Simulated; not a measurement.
Crystal: NiS2.

```xyz
3
Lattice="1.6567 0.9565 6.1458 -1.6567 0.9565 6.1458 0.0000 -1.9130 6.1458" Properties=species:S:1:pos:R:3 pbc="T T T"
Ni    0.0000    0.0000    0.0000
S     0.0000    0.0000    7.3259
S     0.0000    0.0000   11.1116
```

Measurements of this composition are mostly on another form, of space group No. 205.

Base run:

- Program: an electronic-structure code
- Functional: PBE
- Potentials or basis: built-in PAW
- Cutoff: 420 eV (not typed: the program's choice for these potentials)
- k mesh: 8 × 8 × 8
- Occupations: fermi-dirac, width 0.05 eV
- Spin: collinear spin, ferromagnetic start
- Starting moments: [1.0, 0.0, 0.0] μB
- Fixed moment: 1 μB

Its results: pressure 2.8 GPa; site moments Ni +0.33; S +0.21 μB; largest force 0.422 eV/Å.

Problem. The run is repeated on the same cell with these changes: fixed moment from 1 μB to 0.2 μB; moments at the start from [1.0, 0.0, 0.0] to [0.2, 0.0, 0.0]. What comes out?

Solution. Pressure 1.8 GPa; site moments Ni +0.05; S +0.05 μB; largest force 0.118 eV/Å.

Caveats: the total moment is fixed, so each spin has its own Fermi level; the thresholds are loose for stress; a cell with one magnetic atom can't hold antiferromagnetic order, which such compounds often take (some runs).

Of two timed runs behind this (PBE single point; inputs of 3 atoms), the shorter took 6.8 s of wall time and the longer 11 s, on 2 threads of Arm Neoverse V1. Launch command: `dft run input.yaml --threads 2 --pin off --max-ram 5632MiB --backend cpu --events-out ev --progress --plain --runs-dir out`. The hosts were shared, so the times are rough. The program was a development build.
